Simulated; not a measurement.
**BaCoS2, settings compared**

The input file (plane waves):

```yaml
crystal:
  lattice:
    - [4.63059911, 0.0, 0.0]
    - [0.0, 9.0555064, 0.0]
    - [-4.59549978, 0.0, 4.63415566]
  atoms:
    - { symbol: Ba, position: [0.0, 0.1976, 0.25] }
    - { symbol: Ba, position: [0.0, 0.8024, 0.75] }
    - { symbol: Co, position: [0.0, 0.5938, 0.25] }
    - { symbol: Co, position: [0.0, 0.4062, 0.75] }
    - { symbol: S, position: [0.0, 0.849, 0.25] }
    - { symbol: S, position: [0.0, 0.151, 0.75] }
    - { symbol: S, position: [0.5, 0.5, 0.25] }
    - { symbol: S, position: [0.5, 0.5, 0.75] }
  symmetry: { tolerance: 0.0003 }
kpoints:
  mp_grid: { grid: [6, 2, 4], shift: [0, 0, 0] }
magnetization:
  spin_polarized: false
scf:
  occupations: { method: gaussian, width: 0.0275 }
hamiltonian:
  pseudopotentials: { kind: paw }
  xc: pbe
basis:
  ecutwfc: 420
output:
  forces: true
  stress: true
  eigenvalues: true
  write_density: true
  write_potential: true
  elf: true
  volumetric_format: npy
```

Launch command:

```bash
dft run input.yaml --threads 1 --pin off --max-ram 2560MiB --backend cpu --events-out ev --progress --plain --runs-dir out
```

Origin of the cell: a database entry, scaled a little.

Output of this run (shortened):

```
Pseudopotentials: kind: paw
Pseudopotential: Ba, paw, valence charge 10, recommended cutoff 420 eV (normal), Ba.paw
Pseudopotential: Co, paw, valence charge 17, recommended cutoff 420 eV (normal), Co.paw
Pseudopotential: S, paw, valence charge 6, recommended cutoff 420 eV (normal), S.paw
Functional definition: PBE
  exchange = pbe_x(kappa = kappa, mu = beta*pi^2/3)
  correlation = pbe_c(beta = beta)
Crystal: 8 atoms, lattice volume = 194.321 Å³
Basis set: ecut = 420 eV, 3783 PW (Γ), exchange–correlation on 64×128×90 points (8 copies of the dense FFT grid, shifted against one another)
Bands: 47, of which v1, the nominal top of the filled ones, is band 39 counted from 1 (38 counted from 0)
Symmetry: 4 space group operations
Space group: P2/c (ITA 13), of the structure as read, at distance tolerance 1.7e-3 Å
[… 7 lines left out …]
Initial density: superposition of atomic densities (neutral atoms: chi_scale 0, normalization atom), corrected by the library's trained network
Functional: x = pbe(κ = 0.804, μ = 0.219515), c = pbe(β = 0.066725)
SCF iter   1: F=—  HF=-25768.080995 eV  Δρ=4.56e-3  dr2=2.24e-2  defer=4
SCF iter   2: F=—  HF=-25768.084441 eV  Δρ=5.59e-3  dr2=1.66e-2  defer=80
SCF iter   3: F=—  HF=-25768.079443 eV  Δρ=1.60e-3  dr2=2.27e-3  defer=80
SCF iter   4: F=—  HF=-25768.079020 eV  Δρ=4.17e-4  dr2=1.79e-4  defer=80
SCF iter   5: F=—  HF=-25768.078982 eV  Δρ=1.77e-4  dr2=4.50e-5  defer=80
SCF iter   6: F=—  HF=-25768.079208 eV  Δρ=5.32e-5  dr2=5.46e-6  defer=80
SCF iter   7: F=—  HF=-25768.079208 eV  Δρ=1.36e-5  dr2=3.07e-7  defer=80
SCF iter   8: F=-25768.079208 eV  HF=-25768.079208 eV  Δρ=6.58e-6  dr2=6.32e-8
SCF 1 converged in 8 iterations: F = -25768.079208 eV  dr2 = 6.32e-8
SCF converged after 8 iterations
Free energy (F): -25768.079208 eV
Harris-Foulkes:  -25768.079208 eV  (|F-HF|=5.44e-8)
Internal energy: -25768.076897 eV  (E = F + TS)
E sigma→0 (E₀):  -25768.078053 eV
Entropy (-TS):   -0.002311 eV (-0.289 meV/atom)
Fermi energy:    8.081124 eV
--- Per-component energies (eV) ---
  E_band       = -884.009797
  E_kinetic    = 1656.296588
  E_local      = -11876.972835  (includes V_loc(G=0)·N_el)
  E_nonlocal   = 1149.283122
  E_hartree    = 5144.979041
  E_xc         = -1036.975247
  E_vxc        = -1023.836848  (∫ρ·V_xc dr)
  E_paw        = -15888.917150  (= ΣΔE_a)
  E_vpaw       = -1078.711284  (= ΣTr[D̂ρ^β])
  E_aug_tail   = 0.000157  (compensation charges beyond the density's cutoff)
  E_ewald      = -4915.770574
  E_smearing   = -0.002311  (= −TS)
  Σ components = -25768.079208   (vs F -25768.079208, Δ=0.00e0)
--- Forces (eV/Å), atoms counted from 1 ---
  atom   1  Ba     0.000000     0.103413     0.000000
  atom   2  Ba     0.000000    -0.103413     0.000000
  atom   3  Co     0.000000    -0.278614     0.000000
  atom   4  Co     0.000000     0.278614     0.000000
  atom   5  S      0.000000    -0.682533     0.000000
  atom   6  S      0.000000     0.682533     0.000000
  atom   7  S      0.000000     0.000553     0.000000
  atom   8  S      0.000000    -0.000553     0.000000
  max |Σ_I F_I| component: 0.00e0 eV/Å
--- Stress (GPa, compression-positive) ---
       -8.830489       0.000000      -0.280149
        0.000000      -5.087508       0.000000
       -0.280149       0.000000      -8.805055
  P = ⅓ Tr σ = -7.5744 GPa (-75.744 kbar)
```

The same input was run again with these changes:

1. `scf.occupations.width` 0.0275 → default; `scf.occupations.method` gaussian → tetrahedron; `hamiltonian.xc` pbe → r2scan
2. `scf.algorithm` default → density_mixing
3. `kpoints.mp_grid.grid` [6, 2, 4] → [3, 1, 2]
4. `magnetization` { spin_polarized: false } → { spin_polarized: true, spin_orbit: true }; `hamiltonian.pseudopotentials` { kind: paw } → { kind: nc }; `scf.max_iter` default → 50; typed moments: none

```tsv
run	end	SCF iterations	P (GPa)	max force component (eV/Å)	moment (μB)	ΔE(σ→0) (meV/atom)
base	converged	8	-7.57	0.683	–	0
1	converged	14	-8.32	0.797	–	–
2	converged	8	-7.57	0.683	–	0.00
3	converged	9	-7.95	0.694	–	-7.50
4	input refused	0	–	–	–	–
```

Energies are compared only where functional, datasets, charge and starting cell are the same.

Not properties of the system: run 3 (too coarse or loose: `kpoints.mp_grid.grid` = [3, 1, 2]).

Caveats of the base run: no spin polarisation, so a magnetic state may lie lower; the k mesh is coarse if the cell is a metal.

Run 1: forces and stress under tetrahedra may miss the slope of the energy; the cutoff lies below the datasets' advice.

Time of the base run: 6.7 s on 1 thread of AMD EPYC 9R45 96-Core Processor (Zen 5), on a shared host, peak memory 0.61 GiB, from the program's own first density.
